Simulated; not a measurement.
input.yaml

```yaml
crystal:
  lattice:
    - [4.9500695077, 0.0, 0.0]
    - [0.0, 5.2503588435, 0.0]
    - [0.0, 0.0, 4.9500695077]
  atoms:
    - { symbol: Sr, position: [0.0, 0.0, 0.0] }
    - { symbol: Pb, position: [0.0, 0.5, 0.5] }
    - { symbol: Pb, position: [0.5, 0.0, 0.5] }
    - { symbol: Pb, position: [0.5, 0.5, 0.0] }
basis:
  ecutwfc: 420
kpoints:
  mp_grid: { grid: [8, 8, 8] }
hamiltonian:
  xc: pbe
scf:
  occupations: { method: gaussian, width: 0.1 }
output:
  forces: true
  stress: true
  eigenvalues: true
```

Run as
```bash
dft run input.yaml --threads 1 --pin off --max-ram 1331MiB --backend cpu --events-out ev --progress --plain --runs-dir out
```

Level of theory: DFT PBE, scalar-relativistic, plane waves, PAW.

From the run's log, abridged:

```
Pseudopotentials: kind: paw
Pseudopotential: Sr, paw, valence charge 10, recommended cutoff 420 eV (normal)
Pseudopotential: Pb, paw, valence charge 14, recommended cutoff 420 eV (normal)
Functional definition: PBE
Crystal: 4 atoms, lattice volume = 128.651 Å³
Basis set: ecut = 420 eV, 2493 PW (Γ), exchange–correlation on 72×72×72 points (8 copies of the dense FFT grid, shifted against one another)
Bands: 32, of which v1, the nominal top of the filled ones, is band 26 counted from 1 (25 counted from 0)
Symmetry: 16 space group operations
Space group: P4/mmm (ITA 123), of the structure as read, at distance tolerance 5.0e-5 Å
k-points: 75 of 512
Initial density: superposition of atomic densities (neutral atoms: chi_scale 0, normalization atom), corrected by the library's trained network
Initial wavefunctions: pseudopotential atomic-orbital guess
Functional: x = pbe(κ = 0.804, μ = 0.21951497), c = pbe(β = 0.06672455)
SCF iter   1: F=—  HF=-39264.862398 eV  |F-HF|=—  |Δ(HF+E_count)|=         —  Δρ=1.12e-3  dr2=4.77e-3  ethr=1.77e-3  ⟨swp⟩=9.9  Hψ=14128  notcnv=0
SCF iter   2: F=—  HF=-39264.862805 eV  |F-HF|=—  |Δ(HF+E_count)|=   4.07e-4  Δρ=6.64e-4  dr2=1.42e-3  ethr=9.18e-6  ⟨swp⟩=2.3  Hψ=4624  notcnv=0  defer=3
SCF iter   3: F=—  HF=-39264.862668 eV  |F-HF|=—  |Δ(HF+E_count)|=   1.37e-4  Δρ=2.42e-4  dr2=2.88e-4  ethr=2.73e-6  ⟨swp⟩=2.0  Hψ=2608  notcnv=0  defer=3
SCF iter   4: F=—  HF=-39264.862576 eV  |F-HF|=—  |Δ(HF+E_count)|=   9.17e-5  Δρ=8.88e-5  dr2=2.79e-5  ethr=5.53e-7  ⟨swp⟩=2.0  Hψ=2660  notcnv=0  defer=3
SCF iter   5: F=—  HF=-39264.862571 eV  |F-HF|=—  |Δ(HF+E_count)|=   5.09e-6  Δρ=2.26e-5  dr2=1.20e-6  ethr=5.37e-8  ⟨swp⟩=2.1  Hψ=3272  notcnv=0  defer=3
SCF iter   6: F=—  HF=-39264.862571 eV  |F-HF|=—  |Δ(HF+E_count)|=   7.19e-8  Δρ=5.72e-6  dr2=1.48e-7  ethr=2.30e-9  ⟨swp⟩=2.0  Hψ=2854  notcnv=0  defer=3
SCF iter   7: F=-39264.862571 eV  HF=-39264.862571 eV  |F-HF|=1.15e-8  |Δ(HF+E_count)|=   3.01e-8  Δρ=2.18e-6  dr2=1.88e-8  ethr=1.92e-10  ⟨swp⟩=10.5  Hψ=12084  notcnv=0
SCF 1 converged in 7 iterations: F = -39264.862571 eV  dr2 = 1.88e-8
SCF converged after 7 iterations
Free energy (F): -39264.862571 eV
Harris-Foulkes:  -39264.862571 eV  (|F-HF|=1.15e-8)
Internal energy: -39264.853691 eV  (E = F + TS)
E sigma→0 (E₀):  -39264.858131 eV
Entropy (-TS):   -0.008880 eV (-2.220 meV/atom)
Fermi energy:    9.927290 eV
--- Per-component energies (eV) ---
  E_band       = -229.930907
  E_kinetic    = 1113.289845
  E_local      = -3856.692422  (includes V_loc(G=0)·N_el)
  E_nonlocal   = 1250.158328
  E_hartree    = 1436.118621
  E_xc         = -834.612657
  E_vxc        = -558.518938  (∫ρ·V_xc dr)
  E_paw        = -33914.567868  (= ΣΔE_a)
  E_vpaw       = -1050.402033  (= ΣTr[D̂ρ^β])
  E_aug_tail   = 0.000151  (compensation charges beyond the density's cutoff)
  E_ewald      = -4458.547689
  E_smearing   = -0.008880  (= −TS)
--- Forces (eV/Å), atoms counted from 1 ---
  atom   1  Sr     0.00000000     0.00000000     0.00000000
  atom   2  Pb     0.00000000     0.00000000     0.00000000
  atom   3  Pb     0.00000000     0.00000000     0.00000000
  atom   4  Pb     0.00000000     0.00000000     0.00000000
--- Stress (GPa, compression-positive) ---
        0.807603       0.000000       0.000000
        0.000000      -1.055412       0.000000
        0.000000       0.000000       0.807603
  P = ⅓ Tr σ = 0.1866 GPa (1.866 kbar)
--- Band table (eV; the first three rows and the last of 75) ---
  k-point 0: bands = ["-25.7673", "-7.8297", "-7.8146", "-7.8146", "-7.1024", "-7.0645", "-7.0645", "-7.0613", "-6.9653", "-6.9451", "-6.9030", "-6.8852", "-6.8852", "-6.8617", "-6.8274", "-6.7493", "-6.7462", "-6.7462", "-6.7025", "-0.7407", "2.8590", "3.3103", "7.4266", "7.8455", "7.8455", "11.7820", "11.7978", "11.7978", "12.0965", "12.2893", "12.7971", "12.9591"]
  k-point 1: bands = ["-25.7672", "-7.8353", "-7.8276", "-7.8231", "-7.0873", "-7.0621", "-7.0517", "-7.0498", "-6.9581", "-6.9408", "-6.8938", "-6.8876", "-6.8804", "-6.8617", "-6.8324", "-6.7583", "-6.7558", "-6.7462", "-6.7185", "-0.6444", "2.8012", "3.1396", "7.4916", "7.9127", "8.0258", "10.8691", "11.3059", "11.3960", "12.3703", "12.5238", "12.9791", "13.5753"]
  k-point 2: bands = ["-25.7669", "-7.8578", "-7.8485", "-7.8426", "-7.0559", "-7.0447", "-7.0191", "-7.0161", "-6.9413", "-6.9273", "-6.8937", "-6.8719", "-6.8690", "-6.8652", "-6.8443", "-6.7925", "-6.7742", "-6.7634", "-6.7463", "-0.3640", "2.3159", "3.0807", "7.6660", "8.0891", "8.4668", "9.9038", "10.6520", "10.8427", "12.1784", "13.0298", "13.2835", "13.4771"]
  k-point 74: bands = ["-25.7657", "-7.8423", "-7.8423", "-7.8408", "-7.0143", "-7.0066", "-7.0066", "-6.9949", "-6.9747", "-6.9747", "-6.9494", "-6.8754", "-6.8699", "-6.8699", "-6.8631", "-6.8518", "-6.7639", "-6.7440", "-6.7440", "1.7527", "1.8043", "1.8043", "6.0490", "7.1112", "7.3293", "7.3293", "11.7714", "14.0520", "14.1480", "14.1480", "14.3154", "14.5066"]
```

The calculation finished and met its thresholds.

It took 36 s on 1 thread of Arm Neoverse N1, with other jobs on the host, peak memory 0.49 GiB.

Spin–orbit coupling is left out, which can shift energies with elements as heavy as these.